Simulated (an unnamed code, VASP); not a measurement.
# Two plane-wave programs on Mg5H2O6

File INCAR:

```
SYSTEM = Mg5H2O6
PREC = Accurate
ENCUT = 520
EDIFF = 1E-8
ISMEAR = -1
SIGMA = 0.02
LREAL = .FALSE.
LASPH = .TRUE.
NELM = 100
ALGO = Normal
ISIF = 2
LWAVE = .FALSE.
LCHARG = .FALSE.
GGA = PS
LEFG = .TRUE.
NBANDS = 36
```

The input KPOINTS:

```
regular mesh
0
G
  8 8 2
  0 0 0
```

The input POSCAR:

```
Mg5H2O6
1.0
    3.0067254844      0.0000000000      0.0000000000
   -1.5033627422      2.6039006517      0.0000000000
    0.0000000000      0.0000000000     14.5381729901
Mg H O
5 2 6
Direct
    0.6666666667      0.3333333333      0.1669002200
    0.3333333333      0.6666666667      0.8330997800
    0.3333333333      0.6666666667      0.3339015700
    0.6666666667      0.3333333333      0.6660984300
    0.0000000000      0.0000000000      0.5000000000
    0.3333333333      0.6666666667      0.0276981800
    0.6666666667      0.3333333333      0.9723018200
    0.3333333333      0.6666666667      0.5830961400
    0.6666666667      0.3333333333      0.4169038600
    0.0000000000      0.0000000000      0.7494001900
    0.6666666667      0.3333333333      0.9062668200
    0.3333333333      0.6666666667      0.0937331800
    0.0000000000      0.0000000000      0.2505998100
```

Input for the unnamed code:

```yaml
crystal:
  lattice:
    - [3.0067254844, 0.0, 0.0]
    - [-1.5033627422, 2.6039006517, 0.0]
    - [0.0, 0.0, 14.5381729901]
  atoms:
    - { symbol: Mg, position: [0.6666666667, 0.3333333333, 0.16690022] }
    - { symbol: Mg, position: [0.3333333333, 0.6666666667, 0.83309978] }
    - { symbol: Mg, position: [0.3333333333, 0.6666666667, 0.33390157] }
    - { symbol: Mg, position: [0.6666666667, 0.3333333333, 0.66609843] }
    - { symbol: Mg, position: [0.0, 0.0, 0.5] }
    - { symbol: H, position: [0.3333333333, 0.6666666667, 0.02769818] }
    - { symbol: H, position: [0.6666666667, 0.3333333333, 0.97230182] }
    - { symbol: O, position: [0.3333333333, 0.6666666667, 0.58309614] }
    - { symbol: O, position: [0.6666666667, 0.3333333333, 0.41690386] }
    - { symbol: O, position: [0.0, 0.0, 0.74940019] }
    - { symbol: O, position: [0.6666666667, 0.3333333333, 0.90626682] }
    - { symbol: O, position: [0.3333333333, 0.6666666667, 0.09373318] }
    - { symbol: O, position: [0.0, 0.0, 0.25059981] }
kpoints:
  mp_grid: { grid: [8, 8, 2] }
scf:
  occupations: { method: fermi_dirac, width: 0.02 }
hamiltonian:
  xc: pbesol
  pseudopotentials: { kind: paw }
output:
  forces: true
  stress: true
  populations: true
  efg:
    quadrupole_moments_barn: { Mg: 0.1994, H: 0.00285783, O: -0.02558 }
    contact_densities: true
```

Alike in both runs: task electric field gradients; functional PBEsol; k mesh 8 × 8 × 2; occupations fermi-dirac, width 0.02 eV; no spin polarisation.

```csv
,VASP,unnamed code
version,VASP 6.6.1,unnamed code
potentials or method,"VASP PAW PBE potentials, release 64 (Mg, H, O)","plane-wave PAW, scalar-relativistic"
plane-wave cutoff (eV),520,420
valence electrons in the cell,48,88
```

The unnamed code gave:

| Property | Result |
| --- | --- |
| gap on the k mesh at the Fermi level (eV) | 4.15 |
| pressure (GPa) | 1.6 |
| largest component of the traceless stress (GPa) | 0.72 |
| rms of the force components (eV/Å) | 0.146 |
| Vzz of the field gradient on the site that differs most (V/Å²) | 133.2 |

Estimate VASP's values.

gap on the k mesh at the Fermi level (eV): 4.13; pressure (GPa): 1.2; largest component of the traceless stress (GPa): 1.07; rms of the force components (eV/Å): 0.196; Vzz of the field gradient on the site that differs most (V/Å²): 131.2.

Atom by atom the forces differ by 0.050 eV/Å (rms over components). With one functional, cell and mesh, what is left measures potentials, basis and numerics. The two sets of potentials don't hold the same shells in valence.

Caveats: the PAW data sets were made with another functional, which shifts forces and pressure a little (VASP). A k mesh can miss the band edges.

Cost of the runs:

- unnamed code: 11 s of wall time on 1 thread of an Intel Xeon Platinum 8488C (Sapphire Rapids), started by `dft run input.yaml --threads 1 --pin off --max-ram 2560MiB --backend cpu --events-out ev --progress --plain --runs-dir out`.

Each time is that of a single run on a shared host, so it is rough. A time includes anything else that the run computed. The unnamed code was a development build. These times show the scale of the cost.
